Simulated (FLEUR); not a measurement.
## RuRh: equation of state with LDA

The system is RuRh.

```xyz
2
Lattice="2.7094 0.0000 0.0000 -1.3547 2.3464 0.0000 0.0000 0.0000 4.2984" Properties=species:S:1:pos:R:3 pbc="T T T"
Rh    1.3547    0.7821    0.0000
Ru    0.0000    0.0000    2.1492
```

The cell comes from a database or a generator and needn't be the stable form of this composition.

| Property | Result |
| --- | --- |
| Program | FLEUR MaX-R8.1 (later development tree) |
| Task | equation of state |
| Functional | LDA |
| Potentials or basis | all-electron |
| Basis | FLAPW |
| Kmax | 4.34 1/bohr |
| k mesh | 11 × 11 × 6 |
| Occupations | fermi-dirac, width 0.05 eV |
| Spin | no spin polarisation |
| Gmax | 13.4 1/bohr |
| Muffin-tin radii | Rh 2.26, Ru 2.26 bohr |
| lmax | Rh 9, Ru 9 |
| lnonsphr | Rh 9, Ru 9 |
| Local orbitals a species | Rh 5, Ru 5 |

```
Equilibrium volume                        : 13.15 Å³/atom
Bulk modulus at fixed shape and positions : 345 GPa
Pressure derivative of the bulk modulus   : 5.0 (rough: it moves with the points fitted)
```

Energy against volume, from the lowest point:
```csv
volume (Å³/atom),energy (meV/atom)
12.843,7.86
13.117,0.00
13.663,20.08
14.210,79.02
14.483,120.26
```

Caveat: the cell was scaled at fixed shape and fractional positions, which overstates the stiffness of a crystal with free parameters, most of all of layers and chains.
